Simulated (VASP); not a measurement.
# MgSe (P6_3mc) in VASP: notebook

The runs below take MgSe through single point, with PBE.

Everything below comes from runs of VASP 6.6.1. Logs are shortened: lines on timing, memory, paths and dates and some standing lists are left out, and cuts for length are marked.

## (1) The crystal as given

It takes space group P6_3mc (No. 186, hexagonal). Conventional cell: a = 4.221 Å, b = 4.221 Å, c = 6.817 Å, α = 90.00°, β = 90.00°, γ = 120.00°. Se (site symmetry 3m) has 4 Mg at 2.57 to 2.58 Å as nearest neighbours. Mg (site symmetry 3m) is surrounded by 4 Se at 2.57 to 2.58 Å.

The cell comes from a database or a generator and needn't be the stable form of this composition.

## (2) Single point, PBE

File INCAR:

```
SYSTEM = MgSe
ADDGRID = .FALSE. ; ALGO = Normal
EDIFF = 1E-6 ; ENCUT = 500
GGA = PE ; ISIF = 2
ISMEAR = 0 ; LASPH = .TRUE.
LCHARG = .FALSE. ; LREAL = .FALSE.
LWAVE = .FALSE. ; NELM = 100
PREC = Accurate ; SIGMA = 0.05
```

File KPOINTS:

```
k-points
0
G
  6 6 4
  0 0 0
```

File POSCAR:

```
MgSe
1.0
    4.2214672133      0.0000000000      0.0000000000
   -2.1107336067      3.6558978480      0.0000000000
    0.0000000000      0.0000000000      6.8167178300
Se Mg
2 2
Direct
    0.3398470000      0.6634940000      0.3794540000
    0.6468560000      0.3328800000      0.8660730000
    0.3043360000      0.6573610000      1.0093390000
    0.6773910000      0.3425870000      0.4912820000
```

Potentials or basis: VASP PAW PBE potentials, release 64 (Se, Mg).

Launch:

```bash
> cat potpaw_PBE.64/Se/POTCAR potpaw_PBE.64/Mg/POTCAR > POTCAR
> mpirun -np 1 vasp_std > vasp.out
```

OUTCAR:

```text
SYSTEM = MgSe
   EDIFF = 1E-6
   ENCUT = 500
   GGA = PE
   ISIF = 2
   ISMEAR = 0
   LASPH = .TRUE.
   LREAL = .FALSE.
   NELM = 100
   PREC = Accurate

 Found     76 irreducible k-points:

 Following reciprocal coordinates:
            Coordinates               Weight
  0.000000  0.000000  0.000000      1.000000
  0.166667  0.000000  0.000000      2.000000
  0.000000  0.166667  0.000000      2.000000
 -0.166667  0.166667  0.000000      2.000000
  0.333333  0.000000  0.000000      2.000000
  0.000000  0.333333  0.000000      2.000000
   k-points           NKPTS =     76   k-points in BZ     NKDIM =     76   number of bands    NBANDS=     12
   number of dos      NEDOS =    301   number of ions     NIONS =      4
   total plane-waves  NPLWV =  51200
   dimension x,y,z NGX =    32 NGY =   32 NGZ =   50
   dimension x,y,z NGXF=    64 NGYF=   64 NGZF=  100
   ions per type =               2   2
   NGX,Y,Z   is equivalent  to a cutoff of  12.60, 12.60, 12.19 a.u.
   NGXF,Y,Z  is equivalent  to a cutoff of  25.20, 25.20, 24.39 a.u.
 SYSTEM =  MgSe
   PREC   = accura    normal or accurate (medium, high low for compatibility)
   ISTART =      0    job   : 0-new  1-cont  2-samecut
   ICHARG =      2    charge: 1-file 2-atom 10-const
   ISPIN  =      1    spin polarized calculation?
   LNONCOLLINEAR =      F non collinear calculations
   LSORBIT =      F    spin-orbit coupling
   LASPH  =      T    aspherical Exc in radial PAW
   ENCUT  =  500.0 eV  36.75 Ry    6.06 a.u.   7.70  7.70 12.43*2*pi/ulx,y,z
   NELM   =    100;   NELMIN=  2; NELMDL= -5     # of ELM steps
   EDIFF  = 0.1E-05   stopping-criterion for ELM
   LREAL  =      F    real-space projection
   EDIFFG = 0.1E-04   stopping-criterion for IOM
   NSW    =      0    number of steps for IOM
   IBRION =     -1    ionic relax: 0-MD 1-quasi-New 2-CG
   NFREE  =      0    steps in history (QN), initial steepest desc. (CG)
   ISIF   =      2    stress and relaxation
   ISYM   =      2    0-nonsym 1-usesym 2-fastsym
   POTIM  = 0.5000    time-step for ionic-motion
   TEBEG  =    0.0;   TEEND  =   0.0 temperature during run
   PSTRESS=    0.0 pullay stress
   NELECT =      16.0000    total number of electrons
   NUPDOWN=      -1.0000    fix difference up-down
   EMIN   =  10.00;   EMAX   =-10.00  energy-range for DOS
   EFERMI =   0.00;   METHOD = LEGACY
   ISMEAR =     0;   SIGMA  =   0.05  broadening in eV -4-tet -1-fermi 0-gaus
   EFERMI_NEDOS =   21; number of points for ismear=-14 and -15
   IALGO  =     38    algorithm
   IMIX   =      4    mixing-type and parameters
     AMIX     =   0.40;   BMIX     =  1.00
     AMIX_MAG =   1.60;   BMIX_MAG =  1.00
  volume/ion in A,a.u.               =      26.30       177.49
  Fermi-wavevector in a.u.,A,eV,Ry     =   0.873851  1.651338 10.389613  0.763615
  Thomas-Fermi vector in A             =   1.993299
   LORBIT       =      0    0 simple, 1 ext, 2 COOP (PROOUT), +10 PAW based schemes
   GGA     = PE    functional components
   LHFCALC =     F    Hartree Fock is set to
   AEXX    =    0.0000 exact exchange contribution
   IVDW    =     0    specifies the selected vdW correction
   LEPSILON=     F    determine dielectric tensor
   LRPA    =     F    only Hartree local field effects (RPA)
 non-spin polarized calculation
 Gauss-broadening in eV      SIGMA  =   0.05
  energy-cutoff  :      500.00
  volume of cell :      105.20
 maximum number of plane-waves:      2719
   NGX = 15   NGY = 15   NGZ = 25

 number of electron      16.0000000 magnetization

 Free energy of the ion-electron system (eV)
  ---------------------------------------------------
  ext. energy  EPLUGINS =         0.00000000
  ---------------------------------------------------
  free energy    TOTEN  =       -14.99305988 eV

  energy without entropy =      -14.99305988  energy(sigma->0) =      -14.99305988

 E-fermi :   1.0666     XC(G=0):  -8.1753

 val. band max:        0.8654441561   @ k =   0.0000   0.0000   0.0000
 cond. band min:       3.3490398570   @ k =   0.0000   0.0000   0.0000
 fundamental gap:      2.4835957009
 Fermi energy:         1.0666258424

 k-point     1 :       0.0000    0.0000    0.0000
  band No.  band energies     occupation
      1     -11.0050      2.00000
      2     -10.2862      2.00000
      3      -2.5722      2.00000
      4       0.0871      2.00000
      5       0.1923      2.00000
      6       0.6793      2.00000
      7       0.7618      2.00000
      8       0.8654      2.00000
      9       3.3490      0.00000
     10       4.6913      0.00000
     11       7.4216      0.00000
     12       7.6019      0.00000

 k-point     2 :       0.1667    0.0000    0.0000
  band No.  band energies     occupation
      1     -10.8993      2.00000
      2     -10.2259      2.00000
      3      -2.3748      2.00000
      4      -0.7178      2.00000
      5      -0.1147      2.00000
      6      -0.0412      2.00000
      7       0.5787      2.00000
      8       0.7567      2.00000
      9       4.3848      0.00000
     10       5.4894      0.00000
     11       7.0965      0.00000
     12       7.4513      0.00000
[... 31 lines left out ...]
 k-point     5 :       0.3333    0.0000    0.0000
  band No.  band energies     occupation
      1     -10.6616      2.00000
      2     -10.1096      2.00000
      3      -2.0606      2.00000
      4      -1.6822      2.00000
      5      -1.1892      2.00000
      6      -0.3707      2.00000
      7       0.2029      2.00000
      8       0.5390      2.00000
      9       5.1407      0.00000
     10       5.5155      0.00000
     11       6.0185      0.00000
     12       7.7363      0.00000

 k-point     6 :       0.0000    0.3333    0.0000
  band No.  band energies     occupation
      1     -10.6623      2.00000
      2     -10.1153      2.00000
      3      -1.9953      2.00000
      4      -1.6620      2.00000
      5      -1.1526      2.00000
      6      -0.4221      2.00000
      7       0.1763      2.00000
      8       0.4711      2.00000
      9       5.0939      0.00000
     10       5.4943      0.00000
     11       6.1693      0.00000
     12       7.7142      0.00000

 [... further k-points ...]

------------------------ aborting loop because EDIFF is reached ----------------------------------------

  FORCE on cell =-STRESS in cart. coord.  units (eV):
  Direction    XX          YY          ZZ          XY          YZ          ZX
  --------------------------------------------------------------------------------------
  -------------------------------------------------------------------------------------
  Total        0.8654894      0.1652863      1.1751690     -0.0961642     -0.0617390      0.1009506
  in kB       13.1807329      2.5171829     17.8969128     -1.4645069     -0.9402368      1.5373989
  external PRESSURE =      11.1982762 kB  Pullay stress =       0.0000000 kB

 VOLUME and BASIS-vectors are now :
 -----------------------------------------------------------------------------
  energy-cutoff  :      500.00
  volume of cell :      105.20
      direct lattice vectors                 reciprocal lattice vectors
     4.221467213  0.000000000  0.000000000     0.236884464  0.136765309  0.000000000
    -2.110733607  3.655897848  0.000000000     0.000000000  0.273530619  0.000000000
     0.000000000  0.000000000  6.816717830     0.000000000  0.000000000  0.146698165

 POSITION                                       TOTAL-FORCE (eV/Angst)
 -----------------------------------------------------------------------------------
      0.03419      2.42567      2.58663        -0.098216      0.231261     -0.057917
      2.02806      1.21698      5.90378        -0.040825     -0.116372      0.498963
     -0.10277      2.40324      0.06366         0.099237      0.121081     -0.623610
      2.13647      1.25246      3.34893         0.039804     -0.235970      0.182563
 -----------------------------------------------------------------------------------
    total drift:                                0.000013      0.000019     -0.000166

  FREE ENERGIE OF THE ION-ELECTRON SYSTEM (eV)
  ---------------------------------------------------
  free  energy   TOTEN  =       -14.9930598761 eV

  energy  without entropy=      -14.9930598761  energy(sigma->0) =      -14.99305988
```

It took 57 s on 1 thread of Intel Xeon Platinum 8259CL at 2.50GHz (Skylake/Cascade Lake), shared host; peak memory 0.28 GiB.

The run converged, but some of its settings lie outside the range that counts as converged, so its numbers aren't taken as properties of the crystal.

Results:

```
Free energy            : -14.9931 eV
Pressure               : 1.1 GPa
Largest force          : 0.643 eV/Å
Band gap on the k mesh : 2.48 eV, direct
```

## (3) Single point, PBE

Edit INCAR of step 2 so:

```diff
@@ -7,2 +7,2 @@
 LWAVE = .FALSE. ; NELM = 100
-PREC = Accurate ; SIGMA = 0.05
+PREC = Low ; SIGMA = 0.05
```

KPOINTS is that of step 2.

File POSCAR:

```
MgSe
1.0
    4.2214672133      0.0000000000      0.0000000000
   -2.1107336067      3.6558978480      0.0000000000
    0.0000000000      0.0000000000      6.8167178300
Se Mg
2 2
Direct
    0.3333333333      0.6666666667      0.3766877600
    0.6666666667      0.3333333333      0.8766877600
    0.3333333333      0.6666666667      0.9983122400
    0.6666666667      0.3333333333      0.4983122400
```

Potentials or basis: VASP PAW PBE potentials, release 64 (Se, Mg).

Launch:

```bash
> cat potpaw_PBE.64/Se/POTCAR potpaw_PBE.64/Mg/POTCAR > POTCAR
> mpirun -np 1 vasp_std > vasp.out
```

Wall time 12 s (1 thread of Intel Xeon Platinum 8259CL at 2.50GHz (Skylake/Cascade Lake), shared host); peak memory 0.14 GiB.

The run converged, but some of its settings lie outside the range that counts as converged, so its numbers aren't taken as properties of the crystal.

What came out:

```
Free energy            : -15.0518 eV
Pressure               : 1.1 GPa
Largest force          : 0.015 eV/Å
Band gap on the k mesh : 2.66 eV, direct
```

## (4) The reference run

An earlier run on the cell as given: functional PBE; potentials or basis VASP PAW PBE potentials, release 64 (Se, Mg); cutoff 520 eV; k mesh 7 × 7 × 4; occupations fermi-dirac, width 0.05 eV; no spin polarisation.

- Pressure: 1.1 GPa
- Largest force: 0.010 eV/Å
- Band gap on the k mesh: 2.66 eV, direct
